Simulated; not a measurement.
# InTe under changes of volume

One of the cells (29.218 Å³/atom); the others are scaled copies at fixed shape and fractional positions:

```xyz
2
Lattice="0.0000 3.0800 3.0800 3.0800 0.0000 3.0800 3.0800 3.0800 0.0000" Properties=species:S:1:pos:R:3 pbc="T T T"
Te    3.0800    3.0800    3.0800
In    0.0000    0.0000    0.0000
```

```yaml
Program: an electronic-structure code
Functional: LDA
Potentials_or_basis: built-in PAW
Cutoff: "420 eV (not typed: the program's choice for these potentials)"
k_mesh: 8 × 8 × 8
Occupations: fermi-dirac, width 0.05 eV
Spin: no spin polarisation
```

| volume (Å³/atom) | energy over the lowest point (meV/atom) | pressure (GPa) |
| --- | --- | --- |
| 27.465 | 5.57 | 2.0 |
| 28.049 | 0.64 | 0.8 |
| 28.634 | 0.00 | -0.3 |
| 29.218 | ? | ? |
| 29.802 | 9.50 | -2.2 |
| 30.387 | 18.85 | -2.9 |
| 30.971 | 30.81 | -3.6 |

Question: What does the run at 29.218 Å³/atom give?

Answer: Energy over the lowest point 3.09 meV/atom; pressure -1.3 GPa.

Worked out: A Birch-Murnaghan fit of order 3 (a polynomial in V^(-2/3)) to the other rows has its minimum at 28.44 Å³/atom with B0 = V·E''(V) = 52 GPa and B' = 5.0. It gives 3.08 meV/atom at 29.218 Å³/atom, against the run's 3.09, and -dE/dV = -1.3 GPa, against -1.3.

Energies are extrapolated to zero smearing.

Caveats: the PAW data sets come from PBE, with cores solved anew for the run's functional, which leaves a small shift of forces and pressure.

Cost: 7 timed runs behind this (LDA single point; inputs of 2 atoms) took 0.91 to 1.4 s of wall time each (median 1.1 s), on 2 threads of Arm Neoverse V2. Launch command: `dft run input.yaml --threads 2 --pin off --max-ram 5120MiB --backend cpu --events-out ev --progress --plain --runs-dir out`. The hosts were shared with other jobs. The program was a development build.
